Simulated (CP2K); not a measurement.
The system is TiAs.

```
As Ti
1.0
     3.68019    0.00000    0.00000
    -1.84009    3.18714    0.00000
     0.00000    0.00000    6.02367
As Ti
2 2
Direct
  0.33333 0.66667 0.25000
  0.66667 0.33333 0.75000
  0.00000 0.00000 0.00000
  0.00000 0.00000 0.50000
```

The cell is a database's computed one.

Program: CP2K 2026.2. Alike in all runs: task band structure; no spin polarisation; cell as given; k mesh 8 × 8 × 5.

Q: Order these runs on this cell by their pressure, lowest first.
A. level LDA; potentials or basis GTH_POTENTIALS As GTH-PADE-q5, Ti GTH-PADE-q12; TZVP-MOLOPT-PBE-GTH basis; smearing fermi-dirac 0.1 eV; NGRIDS 4; points a segment of the path (NPOINTS) 8; bands added on the path 2; CUTOFF of the grids 450 Ry
B. level PBE; potentials or basis POTENTIAL_UZH As GTH-PBE-q5, Ti GTH-PBE-q12; TZVP-MOLOPT-PBE-GTH basis; smearing fermi-dirac 0.1 eV; NGRIDS 5; points a segment of the path (NPOINTS) 10; bands added on the path 2; CUTOFF of the grids 450 Ry
C. level r2SCAN; potentials or basis POTENTIAL_UZH As GTH-SCAN-q5, Ti GTH-SCAN-q12; TZVP-MOLOPT-SCAN-GTH basis; smearing fermi-dirac 0.0259 eV; NGRIDS 5; points a segment of the path (NPOINTS) 8; bands added on the path 4; CUTOFF of the grids 675 Ry

A: A (-6.3 GPa), C (-0.7 GPa), B (2.0 GPa).

Caveats: the basis of atomic orbitals isn't converged, which shifts pressures, moduli and gaps.

Wall times with 4 atoms in the input: LDA band structure, 58 s; PBE band structure, 60 s; r2SCAN band structure, 2.8 min. They ran on one thread of Arm Neoverse V2. Launch command: `OMP_NUM_THREADS=1 cp2k.psmp -i tias_bands.inp -o tias_bands.out`. Each time covers all that its run computed. The hosts were shared, so the times are rough.
